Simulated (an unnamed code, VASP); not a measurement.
## One calculation of MgB3, two programs

INCAR

```
SYSTEM = MgB3
PREC     = Accurate       ! precision mode
ENCUT    = 520            ! plane-wave cutoff, eV
EDIFF    = 1E-6           ! SCF threshold, eV
ISMEAR   = 0              ! smearing method
SIGMA    = 0.1            ! smearing width, eV
LREAL    = .False.        ! projectors in reciprocal space
LASPH    = .True.         ! aspherical terms in the spheres
NELM     = 100            ! most SCF steps
ALGO     = Normal         ! electronic algorithm
ISIF     = 2              ! what is computed and relaxed
LWAVE    = .False.        ! write WAVECAR
LCHARG   = .False.        ! write CHGCAR
GGA      = PS             ! functional
NBANDS   = 14             ! bands
```

KPOINTS

```
Automatic mesh
0
Gamma
  8 8 8
  0 0 0
```

POSCAR

```
MgB3
1.0
   -1.8261230166      1.8261230166      3.7748961842
    1.8261230166     -1.8261230166      3.7748961842
    1.8261230166      1.8261230166     -3.7748961842
Mg B
1 3
Direct
    0.0000000000      0.0000000000      0.0000000000
    0.5000000000      0.5000000000      0.0000000000
    0.7500000000      0.2500000000      0.5000000000
    0.2500000000      0.7500000000      0.5000000000
```

Input for the unnamed code:

```yaml
crystal:
  lattice:
    - [-1.8261230166, 1.8261230166, 3.7748961842]
    - [1.8261230166, -1.8261230166, 3.7748961842]
    - [1.8261230166, 1.8261230166, -3.7748961842]
  atoms:
    - { symbol: Mg, position: [0.0, 0.0, 0.0] }
    - { symbol: B, position: [0.5, 0.5, 0.0] }
    - { symbol: B, position: [0.75, 0.25, 0.5] }
    - { symbol: B, position: [0.25, 0.75, 0.5] }
basis:
  ecutwfc: 420
kpoints:
  mp_grid: { grid: [8, 8, 8] }
hamiltonian:
  xc: pbesol
scf:
  occupations: { method: gaussian, width: 0.1 }
output:
  forces: true
  stress: true
  eigenvalues: true
```

Alike in both runs: task single point; functional PBEsol; k mesh 8 × 8 × 8; occupations gaussian, width 0.1 eV; no spin polarisation.

```csv
,VASP,unnamed code
version,VASP 6.6.1,unnamed code
potentials or method,"VASP PAW PBE potentials, release 64 (Mg, B)","scalar-relativistic, plane waves, PAW"
plane-wave cutoff (eV),520,420
valence electrons in the cell,11,19
```

|  | VASP | unnamed code | unnamed code less VASP |
| --- | --- | --- | --- |
| gap on the k mesh at the Fermi level (eV) | none | none | - |
| pressure (GPa) | -24.4 | -24.2 | +0.11 |
| largest component of the traceless stress (GPa) | 1.67 | 1.64 | -0.027 |

A gap of «none» marks a metal or a gap that the smearing closes. The two sets of potentials don't hold the same shells in valence.

Caveats: so large a pressure means that the cell lies far from this level's equilibrium, or that cutoff or potentials fall short (VASP); the potentials were made for another functional, which shifts forces and pressure (VASP).

How long it took:

|  | unnamed code | VASP |
| --- | --- | --- |
| wall time | 3.8 s | not given |
| run on | 1 thread | 1 core |
| processor | not recorded | Intel Xeon 6975P-C (Granite Rapids) |
| launch command | `dft run input.yaml --threads 1 --pin off --max-ram 1331MiB --backend cpu --events-out ev --progress --plain --runs-dir out` | `mpirun -np 1 vasp_std > vasp.out` |

Each time is that of a single run on a host shared with other jobs, which can slow it. A run may also have computed things that aren't shown. The unnamed code was a development build.
